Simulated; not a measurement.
## N interstitial in ZrS$_{2}$

Level of theory: DFT PBE, scalar-relativistic, plane waves, PAW. Run with 420 eV cutoff, 2×2×2 k-mesh, shifted by half a step, Gaussian smearing of 0.01 eV, collinear spin in charge 0, -2 alone.

Host crystal, relaxed:

```yaml
crystal:
  lattice:
    - [3.68521, 0.00000, 0.00000]
    - [-1.84260, 3.19148, 0.00000]
    - [0.00000, 0.00000, 6.75791]
  atoms:
    - { symbol: Zr, position: [0.00000, 0.00000, 0.00000] }
    - { symbol: S, position: [0.66667, 0.33333, 0.78568] }
    - { symbol: S, position: [0.33333, 0.66667, 0.21432] }
```

Supercell of 27 atoms, rows in host cell vectors: 2 1 1; -1 1 1; -1 -2 1. Atoms relax at the host's cell from a start displaced at random by 0.06 Å near the defect, so other minima may exist. The cell is small, so energies carry finite-size errors of tenths of an eV. The host's Kohn–Sham gap is 1.14 eV. Atoms are taken from and returned to the elements' standard states. Charged cells are corrected for image charges with the computed static dielectric tensor (mean 36.6) and aligned with the host's potential at far atoms (alignment terms reach 0.63 eV; the program doubts the alignment in some charges, where it is up to 0.63 eV). No band-filling term is added, and the Fermi level counts from the host's valence band top.

Starting moments were lost in some runs.

Defect: N interstitial set at (0.000, 0.000, 0.500) of the host cell. In charges 0, -1, -2 some atom moved by up to 3.1 Å, so the relaxed defect can differ in kind from the start. Before relaxation its nearest neighbours are 6 S at 2.87 Å, 2 Zr at 3.38 Å.

| charge | E_f at the valence band top (eV) | over the neutral state (eV) | moment (μB) | largest move (Å) | atoms near the site |
| --- | --- | --- | --- | --- | --- |
| 0 | 2.92 | 0.00 | 1.00 | 1.39 | 1 S at 1.64 Å, 1 Zr at 2.09 Å, 2 S at 2.94 Å, 2 S at 3.54 Å |
| -1 | 1.60 | -1.32 | 0.00 | 3.06 | 1 S at 1.70 Å, 1 Zr at 2.05 Å |
| -2 | 2.92 | 0.00 | 0.00 | 3.05 | 1 S at 1.70 Å, 1 Zr at 2.04 Å |

Among the charges computed the stable one is -1 at the valence band top and stays so across the gap. In charge -2 the extra carrier would gain by moving to a band edge of the host, so it isn't bound in the gap. In charge -2 the cell has partly filled bands: a level of the defect may be part filled, the carrier may sit in the host's bands, or levels may cross between the k points, so transitions that involve it are doubtful. Other sites of the defect weren't tried.

Cost: 7 of the runs behind this (inputs of 2 to 32 atoms) needed 4 s to 16 min of wall time each (median 25 s), on 1 to 10 threads of various AMD EPYC, Arm Neoverse and Intel Xeon processors (where recorded). For example: PBE single point (27 atoms), 9.1 s on 4 threads; PBE relaxation (3 runs, 28 atoms), 2.6 to 16 min each on 4 threads. Launch command of the longest: `dft run input.yaml --threads 4 --pin off --max-ram 10240MiB --backend cpu --events-out ev --progress --plain --runs-dir out`. The times give a sense of scale, and aren't a controlled comparison. Some machines were shared, and the program was a development build.
